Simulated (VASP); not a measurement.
Wanted: the native input for a VASP 6.6.1 run.

* Task: single point
* Functional: PBE
* Potentials or basis: VASP PAW PBE potentials, release 64 (Pd, Cu)
* Cutoff: 520 eV
* k mesh: 7 × 7 × 7
* Occupations: fermi-dirac, width 0.05 eV
* Spin: no spin polarisation
* Further INCAR settings: ALGO = Normal; EDIFF = 1e-07; NBANDS = 30

The structure of Cu3Pd lies in POSCAR:

```
Cu3Pd
1.0
    3.6900000000      0.0000000000      0.0000000000
    0.0000000000      3.6900000000      0.0000000000
    0.0000000000      0.0000000000      3.6900000000
Pd Cu
1 3
Direct
    0.0000000000      0.0000000000      0.0000000000
    0.5000000000      0.5000000000      0.0000000000
    0.5000000000      0.0000000000      0.5000000000
    0.0000000000      0.5000000000      0.5000000000
```

These files were run (other wordings do the same):

INCAR

```
PREC = Accurate
ENCUT = 520
EDIFF = 1E-7
ISMEAR = -1
SIGMA = 0.05
LREAL = False
LASPH = True
NELM = 100
ALGO = Normal
ISIF = 2
LWAVE = False
LCHARG = False
GGA = PE
NBANDS = 30
```

KPOINTS

```
Automatic mesh
0
Gamma
  7 7 7
```

Potentials or basis: VASP PAW PBE potentials, release 64 (Pd, Cu).

Command:

```sh
$ cat potpaw_PBE.64/Pd/POTCAR potpaw_PBE.64/Cu/POTCAR > POTCAR
$ mpirun -np 1 vasp_std > vasp.out
```

Results of the run:

The pressure is 4.4 GPa and the band gap on the k mesh is none (metal or under the smearing width).

Wall time 15 s on 1 thread of Intel(R) Xeon(R) 6975P-C (Granite Rapids), with other jobs on the host, peak memory 0.17 GiB.
